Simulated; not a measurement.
**AlGaN$_{2}$: a jump of O**

Level of theory: DFT PBE, scalar-relativistic, plane waves, PAW. Settings: 420 eV cutoff, 2×2×2 k-mesh, shifted by half a step, Gaussian smearing of 0.02 eV, no spin polarisation.

In a supercell of 16 host sites, interstitial O hops to an equivalent place, moving 1.47 Å between the relaxed ends. Climbing-image nudged elastic band at fixed cell with images 0 (start) to 4 (end), the path measured over all atoms, converged to 0.05 eV/Å; the order of the saddle wasn't checked, and the small cell leaves errors of about a tenth of an eV.

Command:

```bash
dft run input.yaml --threads 4 --pin off --max-ram 10240MiB --backend cpu --events-out ev --progress --plain --runs-dir out
```

Input:

```yaml
crystal:
  lattice:
    - [1.5861104019, -2.7472238026, 5.1427755772]
    - [1.5861104019, -2.7472238026, -5.1427755772]
    - [3.1722208039, 5.4944476051, 0.0]
  atoms:
    - { symbol: Al, position: [1.0026983169, -0.009242999, 0.4945010013] }
    - { symbol: Al, position: [0.470254029, 0.4989748, 0.4798711693] }
    - { symbol: Al, position: [0.9967396545, -0.0001723923, -0.0014316432] }
    - { symbol: Al, position: [0.5070372504, 0.5008770044, 0.0104936632] }
    - { symbol: Ga, position: [0.9076076036, 0.4157029215, 0.3376598504] }
    - { symbol: Ga, position: [0.4147713499, 0.9228666528, 0.3307540914] }
    - { symbol: Ga, position: [0.9699812371, 0.3798042915, 0.8353771702] }
    - { symbol: Ga, position: [0.4158948359, 0.9186588634, 0.8348428949] }
    - { symbol: "N", position: [0.7188802407, 0.6060311337, 0.3374185238] }
    - { symbol: "N", position: [0.2185435422, 0.1099232231, 0.3274946928] }
    - { symbol: "N", position: [0.6551459881, 0.6296724488, 0.8142664424] }
    - { symbol: "N", position: [0.2250013617, 0.1230354321, 0.8347649765] }
    - { symbol: "N", position: [0.8153658053, 0.1703515672, 0.4915609051] }
    - { symbol: "N", position: [0.297525443, 0.6935223817, 0.4934715015] }
    - { symbol: "N", position: [0.8146159134, 0.1931558146, 0.0058921991] }
    - { symbol: "N", position: [0.3458297263, 0.6973853532, 0.0140263142] }
    - { symbol: O, position: [0.9149998195, 0.6541095411, -0.162707077] }
basis:
  ecutwfc: 420
  xc_grid: 2
kpoints:
  mp_grid: { grid: [2, 2, 2], shift: [0.5, 0.5, 0.5] }
hamiltonian:
  xc: pbe
scf:
  occupations: { method: gaussian, width: 0.02 }
output:
  forces: true
neb:
  images: 3
  f_tol: 0.05
  max_iterations: 70
  order_check: false
  final_atoms:
    - { symbol: Al, position: [1.0037440003, -0.0081973156, 0.4945010013] }
    - { symbol: Al, position: [0.4808963693, 0.5096171403, 0.4798711693] }
    - { symbol: Al, position: [1.0096166588, 0.0034564128, 0.0104936632] }
    - { symbol: Al, position: [0.4987407491, 0.5018287023, -0.0014316432] }
    - { symbol: Ga, position: [0.9078874385, 0.4159827415, 0.3307540914] }
    - { symbol: Ga, position: [0.4219569289, 0.9300522468, 0.3376598504] }
    - { symbol: Ga, position: [0.9555728786, 0.365395933, 0.8353771702] }
    - { symbol: Ga, position: [0.4161840315, 0.918948059, 0.8348428949] }
    - { symbol: "N", position: [0.7175714697, 0.6089511506, 0.3274946928] }
    - { symbol: "N", position: [0.2313873901, 0.1185382831, 0.3374185238] }
    - { symbol: "N", position: [0.6845939935, 0.6591204543, 0.8142664424] }
    - { symbol: "N", position: [0.2117295444, 0.1097636148, 0.8347649765] }
    - { symbol: "N", position: [0.8212093379, 0.1761950998, 0.4915609051] }
    - { symbol: "N", position: [0.2999491198, 0.6959460585, 0.4934715015] }
    - { symbol: "N", position: [0.816640961, 0.1681965879, 0.0140263142] }
    - { symbol: "N", position: [0.3127363845, 0.6912762857, 0.0058921991] }
    - { symbol: O, position: [0.6831833818, 0.4222931035, -0.162707077] }
```

Course of the band:

```
iteration largest band force (eV/Å) climbing image energies over image 0 (eV)
        1                     12.058            none  0.000 1.101 2.403 1.101 0.000
        2                      4.236            none  0.000 0.618 1.389 0.618 0.000
        3                      1.628            none  0.000 0.398 1.119 0.398 0.000
        4                      1.390            none  0.000 0.251 0.807 0.251 0.000
        5                      1.105            none  0.000 0.171 0.389 0.171 0.000
        6                      0.547            none  0.000 0.140 0.245 0.140 0.000
        7                      0.552            none  0.000 0.119 0.199 0.119 0.000
        8                      0.377               2  0.000 0.113 0.182 0.113 0.000
        9                      0.049               2  0.000 0.111 0.173 0.111 0.000
```

Final band:

```tsv
image	path (Å)	E − E(0) (eV)	O x (Å)	O y (Å)	O z (Å)	force on O (eV/Å)
0	0.00	0.000	1.973	-5.205	1.342	0.01
1	0.53	0.111	2.168	-4.747	1.320	0.24
2	1.06	0.173	2.106	-4.278	1.235	0.07
3	1.59	0.111	1.731	-3.990	1.320	0.24
4	2.12	0.000	1.237	-3.931	1.342	0.01
```

Barrier 0.17 eV. The run took 18 s on 4 threads of AMD EPYC 9R45 96-Core Processor (Zen 5), on a shared host, peak memory 0.93 GiB.